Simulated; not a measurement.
**AlGaN2: random displacements**

Aim: for AlGaN2, compute energies and forces of randomly disturbed cells.

Method: DFT r2SCAN, scalar-relativistic, plane waves, PAW.

1 further run of the same task is left out (set aside as unsound or not needed). Runs told in other sessions of the task aren't counted.

## (1) The structure to begin with

It takes space group P-4m2 (No. 115, tetragonal). The conventional cell has a = 3.139 Å, b = 3.139 Å, c = 4.422 Å, α = 90.00°, β = 90.00°, γ = 90.00°. Around Al (site symmetry -4m2) lie 4 N at 1.89 Å. Ga (site symmetry -4m2) has 4 N at 1.95 Å in its first shell of neighbours. Around N (site symmetry 2mm) lie 2 Al at 1.89 Å and 2 Ga at 1.95 Å.

Coordinates:

```cif
data_structure
_symmetry_space_group_name_H-M 'P 1'
_symmetry_Int_Tables_number 1
_cell_length_a 3.1385
_cell_length_b 3.1385
_cell_length_c 4.4224
_cell_angle_alpha 90.000
_cell_angle_beta 90.000
_cell_angle_gamma 90.000
_cell_volume 43.56
loop_
_atom_site_label
_atom_site_type_symbol
_atom_site_fract_x
_atom_site_fract_y
_atom_site_fract_z
_atom_site_occupancy
Al1 Al 0.50000 0.50000 0.50000 1
Ga1 Ga 0.00000 0.00000 0.00000 1
N1 N 0.50000 0.00000 0.73908 1
N2 N 0.00000 0.50000 0.26092 1
```

It goes back to an entry of the Materials Project, which need not be the stable form.

It is the result of an earlier relaxation at this level (volume 10.89 Å³/atom; gap on the mesh: 3.37 eV).

## (2) The reference cell

Reference values: F = -5104.8080 eV; pressure 0.01 GPa; largest force 0.000 eV/Å; gap on the mesh 3.37 eV. It was computed beforehand with the settings of the runs below.

## (3) The scan: random displacements

All atoms are moved at random with no net shift, in some cells together with a random strain.

## (4) rms move = 0.208 Å

The input, input.yaml:

```yaml
crystal:
  lattice:
    - [3.13852642, 0.0, 0.0]
    - [0.0, 3.13852642, 0.0]
    - [0.0, 0.0, 4.4223567276]
  atoms:
    - { symbol: Al, position: [0.5197627654, 0.4507798868, 0.4697223092] }
    - { symbol: Ga, position: [0.0310103803, 0.0773084863, 0.0099912492] }
    - { symbol: "N", position: [0.4679831687, -0.0562898874, 0.7441347531] }
    - { symbol: "N", position: [-0.0187563143, 0.5282015143, 0.2761516885] }
basis:
  ecutwfc: 500
kpoints:
  mp_grid: { grid: [8, 8, 6] }
hamiltonian:
  xc: r2scan
scf:
  occupations: { method: gaussian, width: 0.05 }
output:
  forces: true
  stress: true
  eigenvalues: true
```

Started as:

```bash
dft run input.yaml --threads 2 --pin off --max-ram 5120MiB --backend cpu --events-out ev --progress --plain --runs-dir out
```

## (5) Point rms move = 0.365 Å

The input, input.yaml:

```yaml
crystal:
  lattice:
    - [3.0992481308, 0.0520199976, -0.0362987572]
    - [0.0520199976, 3.1068242897, -0.1546565934]
    - [-0.0511469498, -0.2179196651, 4.2971094862]
  atoms:
    - { symbol: Al, position: [0.5724425998, 0.5672381989, 0.5603600228] }
    - { symbol: Ga, position: [-0.1235521287, 0.011005013, -0.0351499244] }
    - { symbol: "N", position: [0.5784078579, -0.0328019499, 0.6800098315] }
    - { symbol: "N", position: [-0.027298329, 0.4545587381, 0.2947800701] }
basis:
  ecutwfc: 500
kpoints:
  mp_grid: { grid: [8, 8, 6] }
hamiltonian:
  xc: r2scan
scf:
  occupations: { method: gaussian, width: 0.05 }
output:
  forces: true
  stress: true
  eigenvalues: true
```

## (6) rms move = 0.083 Å

The input, input.yaml:

```yaml
crystal:
  lattice:
    - [3.1226487543, 0.0107115353, 0.0269413868]
    - [0.0107115353, 3.1158892291, -0.0084334696]
    - [0.037961899, -0.0118832236, 4.444577617]
  atoms:
    - { symbol: Al, position: [0.4908167675, 0.4814381824, 0.5032899682] }
    - { symbol: Ga, position: [-0.0083889866, -0.017201777, 0.0014526647] }
    - { symbol: "N", position: [0.5049549232, 0.0099812616, 0.75245593] }
    - { symbol: "N", position: [0.0126172959, 0.525782333, 0.242801437] }
basis:
  ecutwfc: 500
kpoints:
  mp_grid: { grid: [8, 8, 6] }
hamiltonian:
  xc: r2scan
scf:
  occupations: { method: gaussian, width: 0.05 }
output:
  forces: true
  stress: true
  eigenvalues: true
```

## (7) At rms move = 0.043 Å

The input, input.yaml:

```yaml
crystal:
  lattice:
    - [3.13852642, 0.0, 0.0]
    - [0.0, 3.13852642, 0.0]
    - [0.0, 0.0, 4.4223567276]
  atoms:
    - { symbol: Al, position: [0.4917293287, 0.5117725484, 0.5014562125] }
    - { symbol: Ga, position: [0.0096746801, -0.0125970652, -0.0027922707] }
    - { symbol: "N", position: [0.5014128614, 0.0104210178, 0.736464244] }
    - { symbol: "N", position: [-0.0028168702, 0.4904034991, 0.2648718141] }
basis:
  ecutwfc: 500
kpoints:
  mp_grid: { grid: [8, 8, 6] }
hamiltonian:
  xc: r2scan
scf:
  occupations: { method: gaussian, width: 0.05 }
output:
  forces: true
  stress: true
  eigenvalues: true
```

## (8) rms move = 0.051 Å

The input, input.yaml:

```yaml
crystal:
  lattice:
    - [3.1983646095, 0.0919126821, 0.0429952248]
    - [0.0919126821, 3.3521464466, 0.0595611077]
    - [0.0605826417, 0.0839248839, 4.4831205189]
  atoms:
    - { symbol: Al, position: [0.4984644777, 0.5095941013, 0.4982253535] }
    - { symbol: Ga, position: [-0.017499581, -0.0088022735, -0.0055747483] }
    - { symbol: "N", position: [0.5119184513, -0.0046473044, 0.7355187599] }
    - { symbol: "N", position: [0.007116652, 0.5038554767, 0.2718306349] }
basis:
  ecutwfc: 500
kpoints:
  mp_grid: { grid: [8, 8, 6] }
hamiltonian:
  xc: r2scan
scf:
  occupations: { method: gaussian, width: 0.05 }
output:
  forces: true
  stress: true
  eigenvalues: true
```

(Steps that only read results are left out.)

What does the calculation give?

As calculated:

| quantity | value |
| --- | --- |
| costliest cell | 2945.7 meV/atom at an rms move of 0.365 Å |

What this shows: The cost runs from 9.9 to 2945.7 meV/atom. Energy over the square of the rms move lies between 5.5 and 46.7 eV/Å² per atom; a harmonic solid under isotropic random moves would keep it roughly constant, while strain and close contacts change it. The gap on the mesh stays between 1.58 and 3.37 eV. Where forces pass 15 eV/Å atoms stand far too close, the PAW spheres overlap strongly and those numbers are rough.

Time and hardware: 5 of the runs behind this (r2SCAN single point; inputs of 4 atoms) took 14 to 19 s of wall time each (median 15 s), on 2 threads of Intel Xeon Platinum 8259CL (Skylake/Cascade Lake). The hosts were shared, and the program was a development build.
